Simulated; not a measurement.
Here is a calculation.

File input.yaml:

```yaml
crystal:
  lattice:
    - [4.208933, 0.0, 0.0]
    - [0.0, 4.208933, 0.0]
    - [0.0, 0.0, 4.208933]
  atoms:
    - { symbol: Pb, position: [0.5, 0.5, 0.5] }
    - { symbol: Zr, position: [0.0, 0.0, 0.0] }
    - { symbol: O, position: [0.0, 0.5, 0.0] }
    - { symbol: O, position: [0.0, 0.0, 0.5] }
    - { symbol: O, position: [0.5, 0.0, 0.0] }
hamiltonian:
  xc: pbe
  pseudopotentials: { kind: paw }
kpoints:
  mp_grid: { grid: [6, 6, 6] }
scf:
  occupations: { method: fermi_dirac, width: 0.05 }
output:
  forces: true
  stress: true
  eigenvalues: true
relax:
  f_tol: 0.01
  max_steps: 40
  cell: { stress_tol: 0.05 }
```

Potentials or basis: built-in PAW.

Launch:

```bash
$ dft run input.yaml --threads 2 --pin off --max-ram 5632MiB --backend cpu --events-out ev --progress --plain --runs-dir out
```

Problem. Estimate the space group after relaxing (to 0.05 Å).

Solution. Pm-3m (No. 221).

Problem. Predict the relaxed volume.

Solution. 14.67 Å³/atom.

Problem. Estimate the relaxed cell.

Solution. a = 4.186 Å, b = 4.186 Å, c = 4.186 Å, α = 90.00°, β = 90.00°, γ = 90.00°.

Problem. Predict the band gap on the k mesh.

Solution. 2.33 eV, indirect (least direct gap 2.44 eV).

Step by step:
| step | energy change (eV) | largest force (eV/Å) | volume (Å³) |
| --- | --- | --- | --- |
| 1 | 0.0000 | 0.0000 | 74.56 |
| 2 | -0.0121 | 0.0000 | 72.84 |
| 3 | -0.0125 | 0.0000 | 73.42 |
| 4 | -0.0092 | 0.0000 | 73.42 |
| 5 | -0.0094 | 0.0000 | 73.37 |
| 6 | -0.0091 | 0.0000 | 73.37 |

Caveat: the plane-wave basis is chosen anew once the cell has moved, so the energies of steps on either side of that aren't comparable; the pressure holds a Pulay correction of +0.5 GPa for the finite cutoff; spin-orbit coupling is left out, which as a rule narrows the gap of such compounds by several tenths of an eV. A hybrid or GW would open this gap; PBE tends to underestimate it.
